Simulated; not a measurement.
# Elastic constants of CdCl2 (R-3m), step by step

```
CELL_PARAMETERS angstrom
1.91005 1.10277 6.22887
-1.91005 1.10277 6.22887
0.00000 -2.20553 6.22887
ATOMIC_POSITIONS crystal
Cd 0.00000 0.00000 0.00000
Cl 0.25700 0.25700 0.25700
Cl 0.74300 0.74300 0.74300
```

Conventional cell: a = 3.820 Å, b = 3.820 Å, c = 18.687 Å, α = 90.00°, β = 90.00°, γ = 120.00°. Around Cd (atom 1) lie 6 Cl at 2.63 Å. Cl (atom 2) is surrounded by 3 Cd at 2.63 Å.

Level of theory, where no other is named: PBEsol, all-electron LAPW, scalar-relativistic. k mesh 8×8×8, strains of ±0.005, fixed occupations, basis error target 0.5 meV/atom. The cell was relaxed by PAW under this functional, which moved its volume by +5 % from the database entry's.

The cell is trigonal and carries a residual pressure of 0.01 GPa at this level. Each strain component that symmetry leaves independent is applied at ±0.005, the ions relax wherever a strain frees them, and the stress (tension positive, GPa) is read. Shears are engineering strains, γ = 2ε.

```
strain    size      σxx      σyy      σzz      σyz     σxz     σxy
    xx  -0.005  -0.2659  -0.1019  -0.0251   0.0019  0.0000  0.0000
    xx  +0.005   0.2293   0.0714  -0.0023  -0.0019  0.0000  0.0000
    zz  -0.005  -0.0270  -0.0270  -0.0352   0.0000  0.0000  0.0000
    zz  +0.005  -0.0041  -0.0041   0.0056   0.0000  0.0000  0.0000
    yz  -0.005  -0.0129  -0.0167  -0.0137  -0.0069  0.0000  0.0000
    yz  +0.005  -0.0168  -0.0129  -0.0137   0.0066  0.0000  0.0000
```

A central difference gives one constant, for example C11 ≈ (0.2293 − (-0.2659))/(0.01) = 49.5 GPa; the program then imposes the crystal's symmetry on the whole matrix.

**Question.** What are the independent elastic constants?

**Answer.** C11 = 49.5, C12 = 17.3, C13 = 2.3, C14 = -0.4, C33 = 4.1, C44 = 1.3 GPa.

**Question.** Is the crystal stable against homogeneous strain?

**Answer.** The least eigenvalue of the 6×6 matrix is 1.3 GPa, so yes.

**Question.** What moduli does a random aggregate of grains have?

**Answer.** Voigt and Reuss bounds: B from 4.0 to 16.3 and G from 2.5 to 9.2 GPa; their means are B = 10.2 and G = 5.8 GPa. Then E = 9BG/(3B + G) = 14.7 GPa, ν = (3B − 2G)/(6B + 2G) = 0.259 and B/G = 1.74, on the brittle side of Pugh's 1.75 (a rule of thumb, made for metals; it doesn't predict ductility here).

**Question.** With the density of 3.867 g/cm³, how fast does sound travel, and what Debye temperature follows?

**Answer.** 

| direction | slow (m/s) | middle (m/s) | fast (m/s) |
| --- | --- | --- | --- |
| x | 588 | 2041 | 3579 |
| y | 589 | 2040 | 3579 |
| z | 590 | 590 | 1028 |

The mean of v⁻³ over directions and branches gives v_m = 954 m/s and θ_D = (ħ/k_B) v_m (6π²n)^(1/3) = 96 K, n being atoms per volume. Young's modulus spans 4 to 43 GPa over directions, and the universal anisotropy index is 16.39.

**Question.** How far do the constants move if PAW replaces LAPW in the same cell?

**Answer.** 

```
constant  LAPW (GPa)  PAW (GPa)  difference
     C11        49.5       49.5         0.0
     C12        17.3       17.4         0.1
     C13         2.3        2.3         0.0
     C14        -0.4       -0.4         0.0
     C33         4.1        4.0        -0.1
     C44         1.3        1.3         0.0
```

**Question.** How do the constants change if the ions are clamped to the homogeneous strain?

**Answer.** Clamped values, with the change against relaxed ions: C11 = 75.3 (+25.8), C12 = 42.3 (+25.0), C13 = 36.9 (+34.6), C14 = 2.2 (+2.6), C33 = 51.2 (+47.1), C44 = 17.4 (+16.0) GPa.

Limits of these numbers: no dispersion correction, so the spacing and stiffness between layers or molecules are poor; the frozen-core PAW files of the compared runs were fitted under PBE, their cores solved anew for this functional.

Run times: 3 timed runs behind this (PBEsol elastic-constant; inputs of 3 atoms) took 94 s to 8.8 min of wall time each, on 2 threads of Intel Xeon Platinum 8488C (Sapphire Rapids). Launch command: `dft run input.yaml --threads 2 --pin off --max-ram 5120MiB --backend cpu --events-out ev --progress --plain --runs-dir out`. The hosts were shared, and the program was a development build.
